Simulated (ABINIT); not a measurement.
SnSeS, 3 atoms in the cell. It takes space group P3m1 (No. 156, trigonal). Conventional cell: a = 3.760 Å, b = 3.760 Å, c = 6.364 Å, α = 90.00°, β = 90.00°, γ = 120.00°. Around Sn (site symmetry 3m) lie 3 S at 2.61 Å and 3 Se at 2.69 Å. Around Se (site symmetry 3m) lie 3 Sn at 2.69 Å. Around S (site symmetry 3m) lie 3 Sn at 2.61 Å. The cell comes from a database or a generator and needn't be the stable form of this composition.

| Item | Value |
| --- | --- |
| Program | ABINIT 10.8.3 (patched build) |
| Task | relaxation of cell and atoms |
| Functional | PBEsol |
| Potentials or basis | JTH PAW PBE v2.0 |
| Cutoff | 599 eV |
| k mesh | 8 × 8 × 4 |
| Occupations | fermi-dirac, width 0.05 eV |
| Spin | no spin polarisation |
| Cell freedom (optcell) | 2 |
| Cutoff smearing ecutsm (Ha) | 0.5 |
| Optimiser (ionmov) | 2 |
| Force stop (Ha/bohr) | 5e-05 |
| Fine-grid cutoff | 1197.3 eV |

Potentials or basis: JTH PAW PBE v2.0.

Run with:

```sh
$ abinit run.abi > log 2>&1
```

Hardware: 1 thread of AMD EPYC 7R43 64-Core Processor (Zen 3) (shared host).

Q: How long does it take, and how much memory?

A: It took 21 min on 1 thread of AMD EPYC 7R43 64-Core Processor (Zen 3) (shared host), peak memory 0.18 GiB. Counts: scf iterations 159, mpi ranks 1, k points 35, bands 17, plane waves 3286, ion steps 15.
